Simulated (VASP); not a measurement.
Wanted: the native input for a VASP 6.6.1 run.

| Item | Value |
| --- | --- |
| Task | single point |
| Functional | PBE |
| Potentials or basis | VASP PAW PBE potentials, release 64 (N, C) |
| Cutoff | 520 eV |
| k mesh | 8 × 8 × 8 |
| Occupations | fermi-dirac, width 0.05 eV |
| Spin | no spin polarisation |
| Further INCAR settings | ALGO = Normal; EDIFF = 1e-07; NBANDS = 25 |

The structure of C3N4 lies in POSCAR:

```
C3N4
1.0
    3.4567650000      0.0000000000      0.0000000000
    0.0000000000      3.4567650000      0.0000000000
    0.0000000000      0.0000000000      3.4567650000
N C
4 3
Direct
    0.7543130000      0.2456870000      0.2456870000
    0.2456870000      0.7543130000      0.2456870000
    0.7543130000      0.7543130000      0.7543130000
    0.2456870000      0.2456870000      0.7543130000
    0.0000000000      0.5000000000      0.0000000000
    0.5000000000      0.0000000000      0.0000000000
    0.0000000000      0.0000000000      0.5000000000
```

The cell comes from a database or a generator and needn't be the stable form of this composition.

These files were run (other wordings do the same):

INCAR

```
PREC = Accurate
ENCUT = 520
EDIFF = 1E-7
ISMEAR = -1
SIGMA = 0.05
LREAL = F
LASPH = T
NELM = 60
ALGO = Normal
ISIF = 2
LWAVE = F
LCHARG = F
GGA = PE
NBANDS = 25
```

KPOINTS

```
Automatic mesh
0
Gamma
  8 8 8
```

Potentials or basis: VASP PAW PBE potentials, release 64 (N, C).

The run is started by

```bash
$ cat potpaw_PBE.64/N/POTCAR potpaw_PBE.64/C/POTCAR > POTCAR
$ mpirun -np 1 vasp_std > vasp.out
```

Results of the run:

```
Pressure               : -0.2 GPa
Band gap on the k mesh : 2.50 eV, direct
```

It took 22 s on 1 thread of AMD EPYC 9R45 96-Core Processor (Zen 5), on a shared host, peak memory 0.13 GiB.
